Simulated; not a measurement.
A plane-wave DFT run (scalar-relativistic PAW potentials unless the input names others): input and command.

```yaml
crystal:
  lattice:
    - [-2.9934831344, 0.0, 0.0]
    - [-1.4967415672, -2.5924324402, 0.0]
    - [-1.1225561754, -0.64810811, 13.6457831723]
  atoms:
    - { symbol: Ti, position: [0.1039414759, 0.1039414759, 0.9175674296] }
    - { symbol: Ti, position: [0.5622748093, 0.5622748093, 0.4175674296] }
    - { symbol: Ti, position: [0.4798585241, 0.4798585241, 0.7472325704] }
    - { symbol: Ti, position: [0.2715251907, 0.2715251907, 0.2472325704] }
    - { symbol: Al, position: [0.1877333333, 0.1877333333, 0.5824] }
    - { symbol: Al, position: [0.6460666667, 0.6460666667, 0.0824] }
    - { symbol: "N", position: [-0.2081, -0.2081, 0.8324] }
    - { symbol: "N", position: [-0.0831, 0.9169, 0.3324] }
basis:
  ecutwfc: 420
  precision: f64
kpoints:
  mp_grid: { grid: [15, 15, 3], shift: [0.5, 0.5, 0.5] }
hamiltonian:
  xc: pbe
  hubbard: { sites: [{ species: Ti, l: d, u_eff: 3.0 }], double_counting: amf }
scf:
  occupations: { method: gaussian, width: 0.15 }
  eigensolver: { kind: davidson }
output:
  forces: true
  eigenvalues: true
  stress: true
```

```bash
dft run input.yaml --threads 2 --pin off --max-ram 5120MiB --backend cpu --events-out ev --progress --plain --runs-dir out
```

Abridged log:
```
Basis set: ecut = 420 eV, 2005 PW (Γ), exchange–correlation on 48×48×192 points (8 copies of the dense FFT grid, shifted against one another)
Bands: 40, of which v1, the nominal top of the filled ones, is band 32 counted from 1 (31 counted from 0)
Symmetry: 2 space group operations
k-points: 184 of 675 (time reversal used)
SCF iter   1: F=—  HF=-11851.026151 eV  |F-HF|=—  |Δ(HF+E_count)|=         —  Δρ=3.72e-2  dr2=2.02e0  ethr=3.14e-3  ⟨swp⟩=3.4  Hψ=41267  notcnv=0
SCF iter   2: F=—  HF=-11850.750672 eV  |F-HF|=—  |Δ(HF+E_count)|=   2.75e-1  Δρ=2.09e-2  dr2=5.14e-1  ethr=3.14e-3  ⟨swp⟩=3.0  Hψ=16906  notcnv=0
SCF iter   3: F=—  HF=-11850.723152 eV  |F-HF|=—  |Δ(HF+E_count)|=   2.75e-2  Δρ=1.15e-2  dr2=4.27e-1  ethr=8.02e-4  ⟨swp⟩=4.0  Hψ=19763  notcnv=0
SCF iter   4: F=—  HF=-11850.707501 eV  |F-HF|=—  |Δ(HF+E_count)|=   1.57e-2  Δρ=7.94e-3  dr2=1.98e-1  ethr=6.67e-4  ⟨swp⟩=2.5  Hψ=16331  notcnv=0  defer=1
SCF iter   5: F=—  HF=-11850.698399 eV  |F-HF|=—  |Δ(HF+E_count)|=   9.10e-3  Δρ=2.82e-3  dr2=1.32e-2  ethr=1.90e-5  ⟨swp⟩=4.0  Hψ=32651  notcnv=0
SCF iter   6: F=—  HF=-11850.697304 eV  |F-HF|=—  |Δ(HF+E_count)|=   1.10e-3  Δρ=1.33e-3  dr2=5.47e-3  ethr=1.90e-5  ⟨swp⟩=2.9  Hψ=15218  notcnv=0
SCF iter   7: F=—  HF=-11850.697273 eV  |F-HF|=—  |Δ(HF+E_count)|=   3.13e-5  Δρ=9.44e-4  dr2=2.52e-3  ethr=8.55e-6  ⟨swp⟩=2.9  Hψ=15200  notcnv=0
SCF iter   8: F=—  HF=-11850.697165 eV  |F-HF|=—  |Δ(HF+E_count)|=   1.08e-4  Δρ=3.30e-4  dr2=2.66e-4  ethr=3.94e-6  ⟨swp⟩=2.0  Hψ=14856  notcnv=0
SCF iter   9: F=—  HF=-11850.697190 eV  |F-HF|=—  |Δ(HF+E_count)|=   2.53e-5  Δρ=3.31e-4  dr2=5.19e-4  ethr=4.16e-7  ⟨swp⟩=3.8  Hψ=16635  notcnv=0
SCF iter  10: F=—  HF=-11850.697175 eV  |F-HF|=—  |Δ(HF+E_count)|=   1.56e-5  Δρ=1.16e-4  dr2=7.56e-5  ethr=4.16e-7  ⟨swp⟩=2.0  Hψ=14860  notcnv=0
SCF iter  11: F=—  HF=-11850.697174 eV  |F-HF|=—  |Δ(HF+E_count)|=   7.72e-7  Δρ=3.67e-5  dr2=1.05e-5  ethr=1.18e-7  ⟨swp⟩=2.2  Hψ=14909  notcnv=0
SCF iter  12: F=—  HF=-11850.697174 eV  |F-HF|=—  |Δ(HF+E_count)|=   2.52e-7  Δρ=1.45e-5  dr2=2.48e-6  ethr=1.64e-8  ⟨swp⟩=3.6  Hψ=15972  notcnv=0
SCF iter  13: F=—  HF=-11850.697174 eV  |F-HF|=—  |Δ(HF+E_count)|=   6.96e-8  Δρ=2.14e-5  dr2=2.88e-6  ethr=3.87e-9  ⟨swp⟩=3.0  Hψ=15299  notcnv=0
SCF iter  14: F=-11850.697174 eV  HF=-11850.697174 eV  |F-HF|=6.50e-8  |Δ(HF+E_count)|=   8.55e-8  Δρ=5.08e-6  dr2=7.41e-8  ethr=3.87e-9  ⟨swp⟩=2.0  Hψ=14859  notcnv=0
SCF 1 converged in 14 iterations: F = -11850.697174 eV  dr2 = 7.41e-8
  Residual-converged pass: ⟨swp⟩=3.9  Hψ=21201  notcnv=0  max |occ|·‖R‖ = 6.7e-6 eV (tolerance 6.7e-6 eV) dr2=7.48e-8  dr2_onsite=6.48e-9  max |Δocc| = 1.0e-8
SCF converged after 14 iterations
Free energy (F): -11850.697174 eV
Harris-Foulkes:  -11850.697174 eV  (|F-HF|=6.50e-8)
Internal energy: -11850.654799 eV  (E = F + TS)
E sigma→0 (E₀):  -11850.675986 eV
Entropy (-TS):   -0.042376 eV (-5.297 meV/atom)
Fermi energy:    12.728746 eV
DFT+U double counting: amf (around mean field; hamiltonian.hubbard.double_counting)
--- Forces (eV/Å), atoms counted from 1 ---
  atom   1  Ti     0.09790724     0.05652677    -0.16895237
  atom   2  Ti    -0.02469704    -0.01425884     0.06496037
  atom   3  Ti    -0.04022658    -0.02322483     0.02603886
  atom   4  Ti     0.06681281     0.03857440     0.18227599
  atom   5  Al     0.00892387     0.00515220    -0.00719940
  atom   6  Al    -0.12481144    -0.07205992     0.21165209
  atom   7  N     -0.00677521    -0.00391167    -0.30174863
  atom   8  N      0.02286718     0.01320237    -0.00704818
--- Stress (GPa, compression-positive) ---
       -0.508698      -0.459769       0.183647
       -0.459769       0.022198       0.106029
        0.183647       0.106029       3.058540
  P = ⅓ Tr σ = 0.8573 GPa (8.573 kbar)
Occupation matrices written to <dir>
```

Apart from outputs and empty bands, the input differs from a reference run on usual settings in hamiltonian.hubbard: not typed → {"sites": [{"species": "Ti", "l": "d", "u_eff": 3.0}], "double_counting": "amf"}; kpoints.mp_grid.shift: not typed → [0.5, 0.5, 0.5]; scf.eigensolver.kind: not typed → "davidson"; basis.precision: not typed → "f64". The reference, at the same geometry (not necessarily relaxed), gave pressure 0.78 GPa, largest force 0.321 eV/Å, no gap on the mesh. This run converged in 14 SCF iterations (reference: 8) with an energy at zero smearing 6.23 meV/atom below the reference's (the Hamiltonian itself differs), pressure 0.86 GPa, largest force 0.302 eV/Å, no gap on the mesh.

Time: 100 s on 2 threads of Arm Neoverse V1 (shared host), peak memory 1.3 GiB.